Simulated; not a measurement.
# What moves the pressure of Si?

```yaml
crystal:
  lattice:
    - [-2.37137, 2.37137, 1.32927]
    - [2.37137, -2.37137, 1.32927]
    - [2.37137, 2.37137, -1.32927]
  atoms:
    - { symbol: Si, position: [0.25000, 0.75000, 0.50000] }
    - { symbol: Si, position: [0.50000, 0.50000, 0.00000] }
```

Atoms are numbered in the order listed.

Conventional cell: a = 4.743 Å, b = 4.743 Å, c = 2.659 Å, α = 90.00°, β = 90.00°, γ = 90.00°. Si (atom 1) is surrounded by 6 Si at 2.46 to 2.66 Å.

The cell is the one relaxed in the Materials Project (mp-92), not relaxed further here; entries there can be hypothetical.

The calculation used an electronic-structure code, DFT, r2SCAN, all-electron LAPW, scalar-relativistic.

Sampling and basis: a Γ-centred 16×16×16 k mesh, Fermi–Dirac smearing of 0.08 eV, basis error target 0.25 meV/atom, no spin polarisation.

In this reference run the pressure is 2.5 GPa (positive in compression). Each change below is made alone, on the same k mesh, with fractional coordinates held unless an atom is moved; x, y and z are the Cartesian axes.

Q: Order the changes by the shift of the pressure, most negative first.
A. volume scaled by 0.975
B. volume scaled by 1.025
C. equal xy, yz and zx engineering shear strains of -1.5 %
D. x and y strained by +1.5 %, z held

A: D (-3.6 GPa), B (-2.9 GPa), C (0.0 GPa), A (+3.3 GPa).

Time and hardware: 5 timed runs behind this (inputs of 2 atoms) took 53 s to 3 min of wall time each (median 75 s), on one thread of AMD EPYC 7R43 (Zen 3) or Intel Xeon Platinum 8259CL (Skylake/Cascade Lake). Launch command: `dft run input.yaml --threads 1 --pin off --max-ram 2048MiB --backend cpu --events-out ev --progress --plain --runs-dir out`. The hosts were shared with other jobs. The program was a development build.
